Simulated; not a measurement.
Ta2O5:

```
Ta O
1.0
     3.84141    0.00000    0.00000
     0.00000    3.86272    0.00000
    -1.81894    0.00000    6.52896
Ta O
2 5
Direct
  0.35047 0.00000 0.20869
  0.64953 0.00000 0.79131
  0.50000 0.00000 0.50000
  0.81024 0.00000 0.12938
  0.18976 0.00000 0.87062
  0.33788 0.50000 0.20167
  0.66212 0.50000 0.79833
```

The cell comes from a database or a generator and needn't be the stable form of this composition.

Base run:

| Property | Result |
| --- | --- |
| Program | unnamed code |
| Functional | PBE |
| Potentials or basis | built-in PAW |
| Cutoff | 350 eV |
| Density cutoff | 1400 eV |
| k mesh | 7 × 7 × 4 |
| Occupations | fermi-dirac, width 0.05 eV |
| Spin | no spin polarisation |

Its results: band gap on the k mesh 2.33 eV, indirect (least direct gap 2.91 eV); pressure 4.1 GPa; largest force 0.063 eV/Å.

Problem. The run is repeated on the same cell with these changes: functional from PBE to PBEsol; cutoff from 350 eV to 420 eV (not typed: the program's choice for these potentials); hubbard terms from none to Ta d U = 6.2 eV; hubbard projectors from none to ortho-atomic (the default). What comes out?

Solution. Band gap on the k mesh 3.05 eV, indirect (least direct gap 3.66 eV); pressure 2.0 GPa; largest force 0.204 eV/Å.

Several settings changed at once, so the effect can't be laid on one alone.

Caveats: spin-orbit coupling is left out, which moves the levels of the heavy elements; odd divisions of the mesh miss points on the zone boundary, where band edges often lie, so the gap on the mesh can be too wide (some runs); the pressure holds a Pulay correction of +6.2 GPa for the finite cutoff (some runs); the cutoff lies under the one recommended for these potentials (some runs); the k mesh misses the band edges, so the gap on the mesh is wider than the one along the path (some runs); the PAW data sets come from PBE, with cores solved anew for the run's functional, which leaves a small shift of forces and pressure (some runs).

Wall times with 7 atoms in the input: PBE single point, 2 s; PBEsol+U band structure, 10 s. They ran on 4 threads of Arm Neoverse V2. Launch command: `dft run input.yaml --threads 4 --pin off --max-ram 11264MiB --backend cpu --events-out ev --progress --plain --runs-dir out`. This isn't a like-for-like benchmark. The hosts were shared with other jobs. The program was a development build.
